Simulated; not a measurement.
The system is EuF2.

```
Eu F
1.0
     0.00000    2.89800    2.89800
     2.89800    0.00000    2.89800
     2.89800    2.89800    0.00000
Eu F
1 2
Direct
  0.00000 0.00000 0.00000
  0.75000 0.75000 0.75000
  0.25000 0.25000 0.25000
```

Base run:

```yaml
Program: an electronic-structure code
Functional: PBEsol
Potentials_or_basis: built-in PAW
Cutoff: 420 eV
Density_cutoff: 1680 eV
k_mesh: 8 × 8 × 8
Occupations: fermi-dirac, width 0.05 eV
Spin: collinear spin, ferromagnetic start
Starting_moments: "[7.0, 0.0, 0.0] μB"
Hubbard_terms: Eu f U = 6 eV
```

Its results: band gap on the k mesh 2.30 eV, indirect (least direct gap 2.44 eV); pressure 0.0 GPa; net moment 7.00 μB per cell; site moments Eu +6.76; F -0.01 μB.

Question: The run is repeated on the same cell with these changes: hubbard terms from Eu f U = 6 eV to Eu f U = 5 eV. What comes out?

Answer: Band gap on the k mesh 1.83 eV, indirect (least direct gap 1.96 eV); pressure -0.1 GPa; net moment 7.00 μB per cell; site moments Eu +6.76; F -0.01 μB.

Caveats: the magnetic or orbital state may not be the lowest; spin-orbit coupling is left out, which moves the levels of the heavy elements; a cell with one magnetic atom can't hold antiferromagnetic order, which such compounds often take; the PAW data sets come from PBE, with cores solved anew for the run's functional, which leaves a small shift of forces and pressure.

Not every run made on this cell is shown here.

Of two timed runs behind this (PBEsol+U band structure; inputs of 3 atoms), the shorter took 9.5 s of wall time and the longer 9.6 s, on 2 threads of Intel Xeon Platinum 8488C (Sapphire Rapids). Launch command: `dft run input.yaml --threads 2 --pin off --max-ram 5632MiB --backend cpu --events-out ev --progress --plain --runs-dir out`. The hosts were shared with other jobs. The program was a development build.
